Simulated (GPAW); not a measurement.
Runs of GPAW 26.7.0 on Fe. The structure is cubic, space group Im-3m (No. 229). The conventional cell has a = 2.886 Å, b = 2.886 Å, c = 2.886 Å, α = 90.00°, β = 90.00°, γ = 90.00°. Fe (site symmetry m-3m) is surrounded by 8 Fe at 2.50 Å. 

```tsv
task	level	potentials or basis	U	k mesh	cutoff (eV)	band path	band points	response ecut	frequency	extrapolate	mesh quality	pressure (GPa)	moment (μB)
band structure	PBEsol+U	PAW data sets generated in the run's folder for this functional, pw	Fe d U = 1 eV	13 × 13 × 13	600	GHNGPH,PN	60	-	-	-	not flagged	-5.7	2.65
band structure	PBEsol+U	PAW data sets generated in the run's folder for this functional, pw	Fe d U = 4 eV	13 × 13 × 13	600	GHNGPH,PN	60	-	-	-	not flagged	9.2	2.94
G0W0 quasiparticle levels	PBE	GPAW PAW data sets (gpaw-data 1.2.1), pw	-	7 × 7 × 7	400	-	-	200 eV	full	yes	coarse	-	(a)
band structure	PBEsol+U	PAW data sets generated in the run's folder for this functional, pw	Fe d U = 3 eV	13 × 13 × 13	600	GHNGPH,PN	60	-	-	-	not flagged	6.4	2.92
band structure	PBEsol+U	PAW data sets generated in the run's folder for this functional, pw	Fe d U = 8 eV	13 × 13 × 13	600	GHNGPH,PN	60	-	-	-	not flagged	33.0	3.39
band structure	PBEsol+U	PAW data sets generated in the run's folder for this functional, pw	Fe d U = 2 eV	13 × 13 × 13	600	GHNGPH,PN	60	-	-	-	not flagged	(b)	2.69
band structure	PBEsol+U	PAW data sets generated in the run's folder for this functional, pw	Fe d U = 6 eV	13 × 13 × 13	600	GHNGPH,PN	60	-	-	-	not flagged	18.9	3.10
```

Alike in all rows: spin collinear, ferromagnetic start; cell as given; smearing fermi-dirac 0.05 eV.

Problem. Fill in the values left out.

Solution. (a) 2.31; (b) -2.7.

Caveats: some runs use coarse meshes; the U is typed as a test and isn't derived for this compound (some runs); G0W0 is unreliable with partly filled bands (some runs); the long-wavelength limit can be off by several per cent where d states take part (some runs); the pressure on the cell as given is tens of GPa (some runs).

Timing: 6 timed runs behind this took 29 s to 7.3 min of wall time each (median 30 s), on one thread of Arm Neoverse V1. The hosts were shared, so the times are rough.
